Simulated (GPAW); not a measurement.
Ti2SnC:

```xyz
8
Lattice="3.1702 0.0000 0.0000 -1.5851 2.7455 0.0000 0.0000 0.0000 13.6952" Properties=species:S:1:pos:R:3 pbc="T T T"
Sn    1.5851    0.9152    3.4238
Sn    0.0000    1.8303   10.2714
Ti    1.5851    0.9152   12.5812
Ti    1.5851    0.9152    7.9616
Ti    0.0000    1.8303    5.7336
Ti    0.0000    1.8303    1.1140
C     0.0000    0.0000    6.8476
C     0.0000    0.0000    0.0000
```

The cell comes from a database or a generator and needn't be the stable form of this composition.

Base run:

```yaml
Program: GPAW 26.7.0
Functional: LDA
Potentials_or_basis: the program's PAW data sets (release 1.2.1) made for this functional
Cutoff: 600 eV
Basis: pw
k_mesh: 7 × 7 × 2
Occupations: fermi-dirac, width 0.05 eV
Spin: no spin polarisation
```

Its results: band gap on the k mesh none (metal or under the smearing width); pressure -8.0 GPa; largest force 0.404 eV/Å.

Problem. The run is repeated on the same cell with these changes: functional from LDA to PBEsol; potentials or basis from the program's PAW data sets (release 1.2.1) made for this functional to PAW data sets generated in the run's folder for this functional. What comes out?

Solution. Band gap on the k mesh none (metal or under the smearing width); pressure -4.0 GPa; largest force 0.245 eV/Å.

Caveats: the cutoff is short for stress and forces, so pressures can be off by a GPa or more.

Wall time of the runs with 8 atoms in the input: LDA single point, 84 s; PBEsol single point, 91 s. They ran on one thread of Intel Xeon Platinum 8488C (Sapphire Rapids). This isn't a like-for-like benchmark. The hosts were shared with other jobs.
